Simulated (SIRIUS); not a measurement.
# Cr (Im-3m) in SIRIUS: convergence with density tol

Aim: find how far density tol must go before the results for Cr settle, at LDA. This setting moves, with any that are tied to it; all else stays.

Everything below comes from runs of SIRIUS 7.10.0. Logs are shortened: lines on timing, memory, paths and dates and some standing lists are left out, and cuts for length are marked. The log counts tension as positive stress, the text compression.

## 1. The structure

It takes space group Im-3m (No. 229, cubic). The conventional cell has a = 2.969 Å, b = 2.969 Å, c = 2.969 Å, α = 90.00°, β = 90.00°, γ = 90.00°. Around Cr (site symmetry m-3m) lie 8 Cr at 2.57 Å.

## 2. With density tol 0.01

Contents of sirius.json:

```json
{
  "control": {
    "processing_unit": "cpu",
    "verbosity": 2,
    "num_bands_to_print": 14,
    "print_forces": true,
    "print_stress": true
  },
  "parameters": {
    "electronic_structure_method": "pseudopotential",
    "xc_functionals": ["XC_LDA_X", "XC_LDA_C_PW"],
    "gk_cutoff": 11.0,
    "pw_cutoff": 22.0,
    "ngridk": [8, 8, 8],
    "shiftk": [0, 0, 0],
    "smearing": "fermi_dirac",
    "smearing_width": 0.0018374661,
    "num_bands": 14,
    "num_mag_dims": 1,
    "num_dft_iter": 100,
    "energy_tol": 0.01,
    "density_tol": 0.01
  },
  "iterative_solver": {
    "type": "davidson",
    "min_tolerance": 1e-10
  },
  "mixer": {
    "type": "anderson",
    "beta": 0.5,
    "max_history": 8
  },
  "settings": {
    "tol_ne": 1e-10,
    "smooth_initial_mag": true
  },
  "unit_cell": {
    "lattice_vectors": [
      [-2.805203336453, 2.805203336453, 2.805203336453],
      [2.805203336453, -2.805203336453, 2.805203336453],
      [2.805203336453, 2.805203336453, -2.805203336453]
    ],
    "atom_coordinate_units": "lattice",
    "atom_types": ["Cr"],
    "atom_files": {
      "Cr": "Cr.json"
    },
    "atoms": {
      "Cr": [
        [0.0, 0.0, 0.0, 0.0, 0.0, 3.0]
      ]
    }
  }
}
```

Potentials or basis: PseudoDojo 0.4.1 LDA stringent (scalar relativistic).

Started as:

```sh
> upf_to_json Cr.upf
> OMP_NUM_THREADS=1 sirius.scf --input=sirius.json --output=out.json --task=0
```

It took 47 s on 1 thread of Arm Neoverse V2, shared host; peak memory 0.28 GiB.

Results:

- Free energy: -2477.9567 eV
- Pressure: -38.1 GPa
- Band gap on the k mesh: none (metal or under the smearing width)

## 3. With density tol 0.001

Changes to sirius.json since step 2:

```diff
@@ -20,4 +20,4 @@
     "num_dft_iter": 100,
-    "energy_tol": 0.01,
-    "density_tol": 0.01
+    "energy_tol": 0.001,
+    "density_tol": 0.001
   },
```

Potentials or basis: PseudoDojo 0.4.1 LDA stringent (scalar relativistic).

Started as:

```sh
> upf_to_json Cr.upf
> OMP_NUM_THREADS=1 sirius.scf --input=sirius.json --output=out.json --task=0
```

It took 47 s on 1 thread of Arm Neoverse V2, shared host; peak memory 0.28 GiB.

What came out:

| Property | Result |
| --- | --- |
| Free energy | -2477.9567 eV |
| Pressure | -38.1 GPa |
| Band gap on the k mesh | none (metal or under the smearing width) |

## 4. With density tol 0.0001

Changes to sirius.json since step 3:

```diff
@@ -20,4 +20,4 @@
     "num_dft_iter": 100,
-    "energy_tol": 0.001,
-    "density_tol": 0.001
+    "energy_tol": 0.0001,
+    "density_tol": 0.0001
   },
```

Started as:

```sh
> upf_to_json Cr.upf
> OMP_NUM_THREADS=1 sirius.scf --input=sirius.json --output=out.json --task=0
```

Run time: 47 s. Hardware: 1 thread of Arm Neoverse V2, shared host; peak memory 0.28 GiB.

Results (log left out):

| Property | Result |
| --- | --- |
| Free energy | -2477.9567 eV |
| Pressure | -38.1 GPa |
| Band gap on the k mesh | none (metal or under the smearing width) |

## 5. With density tol 1e-05

Changes to sirius.json since step 4:

```diff
@@ -20,4 +20,4 @@
     "num_dft_iter": 100,
-    "energy_tol": 0.0001,
-    "density_tol": 0.0001
+    "energy_tol": 1e-05,
+    "density_tol": 1e-05
   },
```

Started as:

```sh
> upf_to_json Cr.upf
> OMP_NUM_THREADS=1 sirius.scf --input=sirius.json --output=out.json --task=0
```

It took 47 s on 1 thread of Arm Neoverse V2, shared host; peak memory 0.28 GiB.

It converged, with:

- Free energy: -2477.9567 eV
- Pressure: -38.1 GPa
- Band gap on the k mesh: none (metal or under the smearing width)

## 6. With density tol 1e-06

Changes to sirius.json since step 5:

```diff
@@ -20,4 +20,4 @@
     "num_dft_iter": 100,
-    "energy_tol": 1e-05,
-    "density_tol": 1e-05
+    "energy_tol": 1e-06,
+    "density_tol": 1e-06
   },
```

Potentials or basis: PseudoDojo 0.4.1 LDA stringent (scalar relativistic).

Started as:

```sh
> upf_to_json Cr.upf
> OMP_NUM_THREADS=1 sirius.scf --input=sirius.json --output=out.json --task=0
```

It took 47 s on 1 thread of Arm Neoverse V2, shared host; peak memory 0.28 GiB.

The run converged. Its results:

```
Free energy            : -2477.9567 eV
Pressure               : -38.1 GPa
Band gap on the k mesh : none (metal or under the smearing width)
```

## 7. With density tol 1e-07

Changes to sirius.json since step 6:

```diff
@@ -20,4 +20,4 @@
     "num_dft_iter": 100,
-    "energy_tol": 1e-06,
-    "density_tol": 1e-06
+    "energy_tol": 1e-07,
+    "density_tol": 1e-07
   },
```

Potentials or basis: PseudoDojo 0.4.1 LDA stringent (scalar relativistic).

Started as:

```sh
> upf_to_json Cr.upf
> OMP_NUM_THREADS=1 sirius.scf --input=sirius.json --output=out.json --task=0
```

What it wrote:

```text
[info] SIRIUS version : 7.10.0
[info] number of MPI ranks           : 1
[info] MPI grid                      : 1 1
[info] maximum number of OMP threads : 1
[fft] FFT context for density and potential
[fft] =====================================
[fft]   comm size                             : 1
[fft]   plane wave cutoff                     : 22
[fft]   grid size                             : 40 40 40   total : 64000
[fft]   grid limits                           : -19 20   -19 20   -19 20
[fft]   number of G-vectors within the cutoff : 7854
[fft]   local number of G-vectors             : 7854
[fft]   number of G-shells                    : 426
[fft] FFT context for coarse grid
[fft] =====================================
[fft]   comm size                             : 1
[fft]   plane wave cutoff                     : 22
[fft]   grid size                             : 40 40 40   total : 64000
[fft]   grid limits                           : -19 20   -19 20   -19 20
[fft]   number of G-vectors within the cutoff : 7854
[fft]   local number of G-vectors             : 7854
[fft]   number of G-shells                    : 426
[unit cell] lattice vectors
[unit cell]   a1 :      -2.8052033365      2.8052033365      2.8052033365
[unit cell]   a2 :       2.8052033365     -2.8052033365      2.8052033365
[unit cell]   a3 :       2.8052033365      2.8052033365     -2.8052033365
[unit cell] reciprocal lattice vectors
[unit cell]   b1 :       0.0000000000      1.1199161974      1.1199161974
[unit cell]   b2 :       1.1199161974      0.0000000000      1.1199161974
[unit cell]   b3 :       1.1199161974      1.1199161974      0.0000000000
[unit cell] unit cell volume :        88.29844017 [a.u.^3]
[unit cell] 1/sqrt(omega)    :         0.10642006
[unit cell] MT volume        :         0.00000000 ( 0.00%)
[unit cell] IT volume        :        88.29844017 (100.00%)
[unit cell] number of atom types : 1
[unit cell] type id : 0 symbol : Cr mt_radius :  15.990000 num_atoms : 1
[unit cell] total number of atoms : 1
[unit cell] number of symmetry classes : 1
[unit cell] number of PAW atoms : 0
[unit cell] atom id  type id  class id             position                      vector_field
[unit cell] ------------------------------------------------------------------------------------------
[unit cell]      0        0        0      0.00000   0.00000   0.00000      0.00000   0.00000   3.00000
[unit cell] atom id         position (Cartesian, a.u.)
[unit cell] ---------------------------------------------
[unit cell]      0       0.000000    0.000000    0.000000
[unit cell] class id : 0 atom id : 0
[unit cell] minimum bond length:     4.858755
[unit cell] total number of pseudo wave-functions: 10
[... 402 lines left out ...]
[find] atom                moment                |moment|
[find] --------------------------------------------------------------------------------
[find]    0 [  0.00000,   0.00000,  -0.00000]    0.000000
[find] total charge          : 14.000000
[find] total moment          : [  0.00000,   0.00000,  -0.00000], magnitude : 0.000000
[... 6 lines left out ...]
[find] <rho|V^{H}>                    :      38.67202759
[find] one-electron contribution      :     -31.55775401 (Ha),     -63.11550802 (Ry)
[find] hartree contribution           :      19.33601379
[find] xc contribution                :     -15.27291510
[find] ewald contribution             :     -63.56845392
[find] PAW contribution               :       0.00000000
[find] smearing (-TS)                 :      -0.00011908
[find] SCF correction                 :      -0.00000001
[find] Total energy                   :     -91.06310926 (Ha),    -182.12621851 (Ry)
[find] Free energy (E-TS)             :     -91.06322834 (Ha),    -182.12645668 (Ry)
[find] band gap (eV)                  :       0.00000000
[find] Efermi                         :       0.60315048
[find] iteration : 22, RMS : 8.308444400537e-10, energy difference : -1.203659394378e-11
[find] Hartree energy of density residual : 1.817736591221e-17
[find] bands are converged : true
[find] iterative solver converged : true
[find] converged after 23 SCF iterations!
[find] Charges and magnetic moments
[find] --------------------------------------------------------------------------------
[find] atom                moment                |moment|
[find] --------------------------------------------------------------------------------
[find]    0 [  0.00000,   0.00000,  -0.00000]    0.000000
[find] total charge          : 14.000000
[find] total moment          : [  0.00000,   0.00000,  -0.00000], magnitude : 0.000000
[find] Energy
[find] --------------------------------------------------------------------------------
[find] valence_eval_sum               :      -6.64548292
[find] <rho|V^{XC}>                   :     -13.75975649
[find] <rho|E^{XC}>                   :     -15.27291510
[find] <mag|B^{XC}>                   :      -0.00000000
[find] <rho|V^{H}>                    :      38.67202759
[find] one-electron contribution      :     -31.55775401 (Ha),     -63.11550802 (Ry)
[find] hartree contribution           :      19.33601379
[find] xc contribution                :     -15.27291510
[find] ewald contribution             :     -63.56845392
[find] PAW contribution               :       0.00000000
[find] smearing (-TS)                 :      -0.00011908
[find] SCF correction                 :      -0.00000001
[find] Total energy                   :     -91.06310926 (Ha),    -182.12621851 (Ry)
[find] Free energy (E-TS)             :     -91.06322834 (Ha),    -182.12645668 (Ry)
[find] band gap (eV)                  :       0.00000000
[find] Efermi                         :       0.60315048
[ground_state] === stress tensor components [kbar] ===
[ground_state] === stress_kin ===
[ground_state] -89214.301534    0.000000   -0.000000
[ground_state]     0.000000-89214.301534   -0.000000
[ground_state]    -0.000000   -0.000000-89214.301534
[ground_state] === stress_har ===
[ground_state] -21475.845282    0.000000   -0.000000
[ground_state]     0.000000-21475.845282   -0.000000
[ground_state]    -0.000000   -0.000000-21475.845282
[ground_state] === stress_ewald ===
[ground_state] 70603.294753   -0.000000    0.000000
[ground_state]    -0.00000070603.294753    0.000000
[ground_state]     0.000000    0.00000070603.294753
[ground_state] === stress_vloc ===
[ground_state] 29148.999668   -0.000000    0.000000
[ground_state]    -0.00000029148.999668    0.000000
[ground_state]     0.000000    0.00000029148.999668
[ground_state] === stress_xc ===
[ground_state] -5041.839636    0.000000   -0.000000
[ground_state]     0.000000-5041.839636   -0.000000
[ground_state]    -0.000000   -0.000000-5041.839636
[ground_state] === stress_core ===
[ground_state] 18761.601422   -0.000000    0.000000
[ground_state]    -0.00000018761.601422    0.000000
[ground_state]     0.000000    0.00000018761.601422
[ground_state] === stress_nonloc ===
[ground_state] -2400.723974    0.000000   -0.000000
[ground_state]     0.000000-2400.723974   -0.000000
[ground_state]    -0.000000   -0.000000-2400.723974
[ground_state] === stress_us_nl ===
[ground_state] -2400.723974    0.000000   -0.000000
[ground_state]     0.000000-2400.723974   -0.000000
[ground_state]    -0.000000   -0.000000-2400.723974
[ground_state] === stress_total ===
[ground_state]   381.185419   -0.000000    0.000000
[ground_state]    -0.000000  381.185419    0.000000
[ground_state]     0.000000    0.000000  381.185419
[ground_state] ==== total Forces in Ha/bohr =====
[ground_state] atom:    0, force:       0.0000000      0.0000000      0.0000000
[ground_state] ==== ultrasoft contribution from Qij =====
[ground_state] atom:    0, force:       0.0000000      0.0000000      0.0000000
[ground_state] ==== non-local contribution from Beta-projector =====
[ground_state] atom:    0, force:       0.0000000      0.0000000      0.0000000
[ground_state] ==== contribution from local potential =====
[ground_state] atom:    0, force:       0.0000000      0.0000000      0.0000000
[ground_state] ==== contribution from core density =====
[ground_state] atom:    0, force:       0.0000000      0.0000000      0.0000000
[ground_state] ==== Ewald forces from ions =====
[ground_state] atom:    0, force:       0.0000000      0.0000000      0.0000000
[~DFT_ground_state] local op. applied: 36127
[~DFT_ground_state] evp. work count: 10386.7
[~DFT_ground_state] number of iterative solver steps: 1996
```

Wall time 47 s (1 thread of Arm Neoverse V2, shared host); peak memory 0.28 GiB.

What came out:

```
Free energy            : -2477.9567 eV
Pressure               : -38.1 GPa
Band gap on the k mesh : none (metal or under the smearing width)
```

## 8. Result

```tsv
density tol	energy less the tightest run, at zero smearing (meV/atom)	SCF cycles	CPU time (s)	peak memory (GiB)
0.01	0.00	23	47	0.28
0.001	0.00	23	47	0.28
0.0001	0.00	23	47	0.28
1e-05	0.00	23	47	0.28
1e-06	0.00	23	47	0.28
1e-07	0.00	23	47	0.28
```

Against the tightest run, the energy stays within 1 meV/atom from 0.01 on. The tightest run that finished is the yardstick and may itself not be fully converged.

Caveats: all runs use coarse meshes; the starting moments collapsed, and a magnetic state may lie lower; the pressure on the cell as given is tens of GPa.
